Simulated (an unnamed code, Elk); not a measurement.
Core levels of TaRu

```
CELL_PARAMETERS angstrom
3.05300 0.00000 0.00000
0.00000 3.05300 0.00000
0.00000 0.00000 3.38900
ATOMIC_POSITIONS crystal
Ta 0.50000 0.50000 0.50000
Ru 0.00000 0.00000 0.00000
```

Atom numbers follow the list: Ta1, Ru2.

The conventional cell has a = 3.053 Å, b = 3.053 Å, c = 3.389 Å, α = 90.00°, β = 90.00°, γ = 90.00°. Ta (atom 1) is surrounded by 8 Ru at 2.74 Å and 4 Ta at 3.05 Å. Around Ru (atom 2) lie 8 Ta at 2.74 Å and 4 Ru at 3.05 Å.

The cell is COD entry 1523017, as deposited and not checked against the literature; nothing was relaxed.

Spin polarisation is left out, and whether a magnetic state lies lower isn't shown here.

Computed with DFT, PBE, all-electron APW+lo, Dirac cores, scalar-relativistic bands in Elk 11.2.3 with local patches.

Settings: a Γ-centred 9×9×9 k mesh, Fermi–Dirac smearing of 0.0272 eV, R·Kmax = 8 on the mean sphere radius, lmax = 10, no spin polarisation; the unnamed code's LAPW agrees with Elk's plain run of this crystal in finding no gap (where the two part, Elk's levels and gaps are left out).

Levels are Kohn–Sham eigenvalues in eV below the Fermi level. Cores are solved by the Dirac equation on point nuclei, without Breit or QED terms; the bands are scalar-relativistic. These are initial-state values: measured binding energies are usually larger (except deep s levels of the heaviest atoms), while splittings and shifts carry over better.

Ru2 (sphere radius 2.30 bohr, 42.09 e inside): 1s 21923.3, 2s 3148.9, 2p1/2 2909.3, 2p3/2 2778.4, 3s 551.97, 3p1/2 459.05, 3p3/2 436.83, 3d3/2 272.42, 3d5/2 268.09

(1) List the core levels of Ta1.

(2) What are the spin–orbit splittings of the core shells of Ru2?

Shifts from these values (positive: deeper below the Fermi level) under changes of the run:

```json
{"change": "volume scaled by 0.96", "Ta1 1s (eV)": "-0.11", "Ta1 4d5/2 (eV)": "-0.09", "Ru2 1s (eV)": "0.00", "Ru2 3d5/2 (eV)": "+0.02"}
{"change": "functional revPBE", "Ta1 1s (eV)": "?", "Ta1 4d5/2 (eV)": "+0.06", "Ru2 1s (eV)": "+1.02", "Ru2 3d5/2 (eV)": "-0.02"}
{"change": "functional PBEsol", "Ta1 1s (eV)": "-25.19", "Ta1 4d5/2 (eV)": "?", "Ru2 1s (eV)": "-13.08", "Ru2 3d5/2 (eV)": "0.00"}
{"change": "volume scaled by 1.04", "Ta1 1s (eV)": "+0.11", "Ta1 4d5/2 (eV)": "+0.09", "Ru2 1s (eV)": "0.00", "Ru2 3d5/2 (eV)": "-0.02"}
{"change": "volume scaled by 1.02", "Ta1 1s (eV)": "+0.05", "Ta1 4d5/2 (eV)": "+0.05", "Ru2 1s (eV)": "0.00", "Ru2 3d5/2 (eV)": "-0.01"}
{"change": "volume scaled by 0.98", "Ta1 1s (eV)": "-0.05", "Ta1 4d5/2 (eV)": "-0.05", "Ru2 1s (eV)": "0.00", "Ru2 3d5/2 (eV)": "+0.01"}
```

(3) What belongs in the row "functional PBEsol", column "Ta1 4d5/2 (eV)"?

(4) Give the missing entry: row "functional revPBE", column "Ta1 1s (eV)".

## Answers

(1) 1s 67276.2, 2s 11547.7, 2p1/2 11034.6, 2p3/2 9764.3, 3s 2642.0, 3p1/2 2414.3, 3p3/2 2140.8, 3d3/2 1756.89, 3d5/2 1697.33, 4s 535.23, 4p1/2 441.39, 4p3/2 378.42, 4d3/2 224.38, 4d5/2 212.81.

(2) 2p 130.9 eV, 3p 22.2 eV, 3d 4.3 eV.

(3) -0.24.

(4) +1.76.

Wall-clock times with 2 atoms in the input: unnamed code, 1.7 min, on one thread. The times give a sense of scale. Some hosts were shared with other jobs. The unnamed code was a development build.
